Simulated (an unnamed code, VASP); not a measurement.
## Two plane-wave programs on TiS

INCAR

```
SYSTEM = TiS
  ALGO = Normal
  EDIFF = 1E-6
  EDIFFG = -0.005
  ENCUT = 600
  GGA = PE
  IBRION = 2
  ISIF = 3
  ISMEAR = 0
  LASPH = .TRUE.
  LCHARG = .FALSE.
  LREAL = .FALSE.
  LWAVE = .FALSE.
  NELM = 80
  NSW = 100
  PREC = Accurate
  SIGMA = 0.1
```

Contents of KPOINTS:

```
k-points
0
G
  15 15 14
  0 0 0
```

File POSCAR:

```
TiS
1.0
    3.2671707815      0.0000000000      0.0000000000
   -1.6335853908      2.8294528953      0.0000000000
    0.0000000000      0.0000000000      3.2170621100
Ti S
1 1
Direct
    0.6666666700      0.3333333300      0.0000000000
    0.0000000000      0.0000000000      0.5000000000
```

Input for the unnamed code:

```yaml
crystal:
  lattice:
    - [3.2671707815, 0.0, 0.0]
    - [-1.6335853908, 2.8294528953, 0.0]
    - [0.0, 0.0, 3.21706211]
  atoms:
    - { symbol: Ti, position: [0.66666667, 0.33333333, 0.0] }
    - { symbol: S, position: [0.0, 0.0, 0.5] }
basis:
  ecutwfc: 420
kpoints:
  mp_grid: { grid: [15, 15, 14] }
hamiltonian:
  xc: pbe
scf:
  occupations: { method: gaussian, width: 0.1 }
output:
  forces: true
  stress: true
  eigenvalues: true
relax:
  adjacent_minimum: "off"
  f_tol: 0.005
  max_steps: 80
  cell: { stress_tol: 0.05 }
```

The cell comes from a database or a generator and needn't be the stable form of this composition.

Alike in both runs: task relaxation of cell and atoms; functional PBE; k mesh 15 × 15 × 14; occupations gaussian, width 0.1 eV; no spin polarisation.

|  | VASP | unnamed code |
| --- | --- | --- |
| version | VASP 6.6.1 | unnamed code |
| potentials or method | VASP PAW PBE potentials, release 64 (Ti_sv, S) | scalar-relativistic, plane waves, PAW |
| plane-wave cutoff (eV) | 600 | 420 |
| valence electrons in the cell | 18 | 18 |

|  | VASP | unnamed code | unnamed code less VASP |
| --- | --- | --- | --- |
| gap on the k mesh at the Fermi level, each at its own relaxed structure (eV) | none | none | - |
| relaxed volume (Å³/atom) | 14.89 | 14.89 | -0.008 |
| relaxed cell length with the largest relative difference (Å) | 3.268 | 3.268 | -0.0006 |

A gap of «none» marks a metal or a gap that the smearing closes.

Cost of the runs:

- unnamed code: 38 s of wall time on 1 thread of an Arm Neoverse V1, started by `dft run input.yaml --threads 1 --pin off --max-ram 2560MiB --backend cpu --events-out ev --progress --plain --runs-dir out`.

Each run was timed once on a host shared with other jobs, which can slow it. The unnamed code's time covers its whole relaxation, of 4 steps. The unnamed code was a development build. These times show the scale of the cost.
